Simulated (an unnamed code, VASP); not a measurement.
**One calculation of Si3N4, two programs**

INCAR

```
PREC = Accurate
ENCUT = 520
EDIFF = 1E-8
ISMEAR = -1
SIGMA = 0.02
LREAL = Auto
LASPH = T
NELM = 80
ALGO = Normal
ISIF = 2
LWAVE = F
LCHARG = F
GGA = PE
LEFG = T
NBANDS = 84
```

File KPOINTS:

```
Automatic mesh
0
Gamma
  4 4 5
```

Contents of POSCAR:

```
Si3N4
1.0
    7.7660000000      0.0000000000      0.0000000000
   -3.8830000000      6.7255532858      0.0000000000
    0.0000000000      0.0000000000      5.6297000000
Si N
12 16
Direct
    0.0781000000      0.5071000000      0.6764000000
    0.4929000000      0.5710000000      0.6764000000
    0.4290000000      0.9219000000      0.6764000000
    0.5071000000      0.0781000000      0.1764000000
    0.5710000000      0.4929000000      0.1764000000
    0.9219000000      0.4290000000      0.1764000000
    0.2530000000      0.1679000000      0.4600000000
    0.8321000000      0.0851000000      0.4600000000
    0.9149000000      0.7470000000      0.4600000000
    0.1679000000      0.2530000000      0.9600000000
    0.0851000000      0.8321000000      0.9600000000
    0.7470000000      0.9149000000      0.9600000000
    0.0000000000      0.0000000000      0.5000000000
    0.0000000000      0.0000000000      0.0000000000
    0.3333333333      0.6666666667      0.6300000000
    0.6666666667      0.3333333333      0.1300000000
    0.6530000000      0.6115000000      0.4525000000
    0.3885000000      0.0415000000      0.4525000000
    0.9585000000      0.3470000000      0.4525000000
    0.6115000000      0.6530000000      0.9525000000
    0.0415000000      0.3885000000      0.9525000000
    0.3470000000      0.9585000000      0.9525000000
    0.3160000000      0.3191000000      0.7205000000
    0.6809000000      0.9969000000      0.7205000000
    0.0031000000      0.6840000000      0.7205000000
    0.3191000000      0.3160000000      0.2205000000
    0.9969000000      0.6809000000      0.2205000000
    0.6840000000      0.0031000000      0.2205000000
```

Input for the unnamed code:

```yaml
crystal:
  lattice:
    - [7.766, 0.0, 0.0]
    - [-3.883, 6.7255532858, 0.0]
    - [0.0, 0.0, 5.6297]
  atoms:
    - { symbol: Si, position: [0.0781, 0.5071, 0.6764] }
    - { symbol: Si, position: [0.4929, 0.571, 0.6764] }
    - { symbol: Si, position: [0.429, 0.9219, 0.6764] }
    - { symbol: Si, position: [0.5071, 0.0781, 0.1764] }
    - { symbol: Si, position: [0.571, 0.4929, 0.1764] }
    - { symbol: Si, position: [0.9219, 0.429, 0.1764] }
    - { symbol: Si, position: [0.253, 0.1679, 0.46] }
    - { symbol: Si, position: [0.8321, 0.0851, 0.46] }
    - { symbol: Si, position: [0.9149, 0.747, 0.46] }
    - { symbol: Si, position: [0.1679, 0.253, 0.96] }
    - { symbol: Si, position: [0.0851, 0.8321, 0.96] }
    - { symbol: Si, position: [0.747, 0.9149, 0.96] }
    - { symbol: "N", position: [0.0, 0.0, 0.5] }
    - { symbol: "N", position: [0.0, 0.0, 0.0] }
    - { symbol: "N", position: [0.3333333333, 0.6666666667, 0.63] }
    - { symbol: "N", position: [0.6666666667, 0.3333333333, 0.13] }
    - { symbol: "N", position: [0.653, 0.6115, 0.4525] }
    - { symbol: "N", position: [0.3885, 0.0415, 0.4525] }
    - { symbol: "N", position: [0.9585, 0.347, 0.4525] }
    - { symbol: "N", position: [0.6115, 0.653, 0.9525] }
    - { symbol: "N", position: [0.0415, 0.3885, 0.9525] }
    - { symbol: "N", position: [0.347, 0.9585, 0.9525] }
    - { symbol: "N", position: [0.316, 0.3191, 0.7205] }
    - { symbol: "N", position: [0.6809, 0.9969, 0.7205] }
    - { symbol: "N", position: [0.0031, 0.684, 0.7205] }
    - { symbol: "N", position: [0.3191, 0.316, 0.2205] }
    - { symbol: "N", position: [0.9969, 0.6809, 0.2205] }
    - { symbol: "N", position: [0.684, 0.0031, 0.2205] }
kpoints:
  mp_grid: { grid: [4, 4, 5] }
scf:
  occupations: { method: fermi_dirac, width: 0.02 }
hamiltonian:
  xc: pbe
  pseudopotentials: { kind: paw }
output:
  forces: true
  stress: true
  populations: true
  efg:
    quadrupole_moments_barn: { "N": 0.02044 }
    contact_densities: true
```

Measurements of this composition are mostly on another form, of space group No. 176.

Alike in both runs: task electric field gradients; functional PBE; k mesh 4 × 4 × 5; occupations fermi-dirac, width 0.02 eV; no spin polarisation.

|  | VASP | unnamed code |
| --- | --- | --- |
| version | VASP 6.6.1 | unnamed code |
| potentials or method | VASP PAW PBE potentials, release 64 (Si, N) | plane-wave PAW, scalar-relativistic |
| plane-wave cutoff (eV) | 520 | 420 |
| valence electrons in the cell | 128 | 128 |

```csv
,VASP,unnamed code,unnamed code less VASP
gap on the k mesh at the Fermi level (eV),4.57,4.58,+0.008
pressure (GPa),4.3,4.6,+0.27
largest component of the traceless stress (GPa),2.90,2.92,+0.017
rms of the force components (eV/Å),1.026,1.021,-0.0042
Vzz of the field gradient on the site that differs most (V/Å²),-41.8,-44.6,-2.79
```

Atom by atom the forces differ by 0.007 eV/Å (rms over components).

Caveats: an odd mesh through Γ misses points on the zone boundary, where band edges often lie; forces of over 1 eV/Å show positions far from the minimum, so gaps and moduli don't describe the material at rest. A hybrid or GW would open this gap; PBE tends to underestimate it.

Run times:

- unnamed code: 70 s of wall time on 1 thread of an Arm Neoverse V1, started by `dft run input.yaml --threads 1 --pin off --max-ram 2560MiB --backend cpu --events-out ev --progress --plain --runs-dir out`.

Each run was timed once on a shared host, so it is rough. A time includes anything else that the run computed. The unnamed code was a development build. These times show the scale of the cost.
